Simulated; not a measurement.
# RbSbWO6, one structure, two calculations

Cell: a computed structure from the Materials Project (it need not be an observed phase), taken as it stands.

```cif
data_RbSbWO6
_symmetry_space_group_name_H-M 'Ima2'
_symmetry_Int_Tables_number 46
_cell_length_a 7.3035
_cell_length_b 10.4846
_cell_length_c 7.4165
_cell_angle_alpha 90.000
_cell_angle_beta 90.000
_cell_angle_gamma 90.000
loop_
_atom_site_label
_atom_site_type_symbol
_atom_site_symmetry_multiplicity
_atom_site_Wyckoff_symbol
_atom_site_fract_x
_atom_site_fract_y
_atom_site_fract_z
Rb Rb 4 b 0.7500 0.8579 0.4649
Sb Sb 4 a 0.5000 0.0000 0.9989
W W 4 b 0.7500 0.2506 0.2477
O7 O 4 b 0.2500 0.4256 0.5019
O8 O 4 b 0.7500 0.3090 0.9994
O9 O 8 c 0.9398 0.1279 0.8076
O10 O 8 c 0.0612 0.6269 0.6920
```

One atom of each set is listed; the run and its k-mesh use a cell of 18 atoms with edges of 7.39, 7.39, 7.39 Å.

First run. Computed with an electronic-structure code: DFT, PBE, plane waves and PAW, scalar-relativistic, 420 eV cutoff, Γ-centred 4×4×4 k-points, Fermi–Dirac smearing 0.02 eV.

| site | V_zz (10²¹ V/m²) | η |
| --- | --- | --- |
| Rb | -0.75 | 0.69 |
| Sb | -5.17 | 0.55 |
| W | 9.44 | 0.89 |
| O7 | 11.72 | 0.73 |
| O8 | 3.46 | 0.21 |
| O9 | 8.09 | 0.21 |
| O10 | 8.14 | 0.20 |

Second run. The same atoms and settings, except that the cutoff is 550 eV.

Problem. What does the second run give?

Solution. 

```json
{"site": "Rb", "V_zz": "-0.75", "η": "0.71", "change of V_zz": "0.00"}
{"site": "Sb", "V_zz": "-5.17", "η": "0.55", "change of V_zz": "0.00"}
{"site": "W", "V_zz": "9.44", "η": "0.89", "change of V_zz": "0.00"}
{"site": "O7", "V_zz": "11.75", "η": "0.73", "change of V_zz": "+0.03"}
{"site": "O8", "V_zz": "3.48", "η": "0.21", "change of V_zz": "+0.02"}
{"site": "O9", "V_zz": "8.11", "η": "0.21", "change of V_zz": "+0.02"}
{"site": "O10", "V_zz": "8.16", "η": "0.20", "change of V_zz": "+0.02"}
```

The largest change of V_zz is on O7, from 11.72 to 11.75.

The largest force is 0.7 eV/Å, so the atoms aren't at the calculated equilibrium and relaxing them would move these values. Without spin–orbit coupling the gradients at and beside W can be off by some per cent, at some sites by more. With these PAW files V_zz is typically within 2 to 3 % of all-electron values, but misses above 10 % occur on Sb.

Cost: of two timed runs behind this (inputs of 18 atoms), the shorter needed 72 s of wall time and the longer 2.1 min, on one thread of AMD EPYC 7R43 (Zen 3). Launch command: `dft run input.yaml --threads 1 --pin off --max-ram 2560MiB --backend cpu --events-out ev --progress --plain --runs-dir out`. The hosts were shared, so the times are rough. The program was a development build.
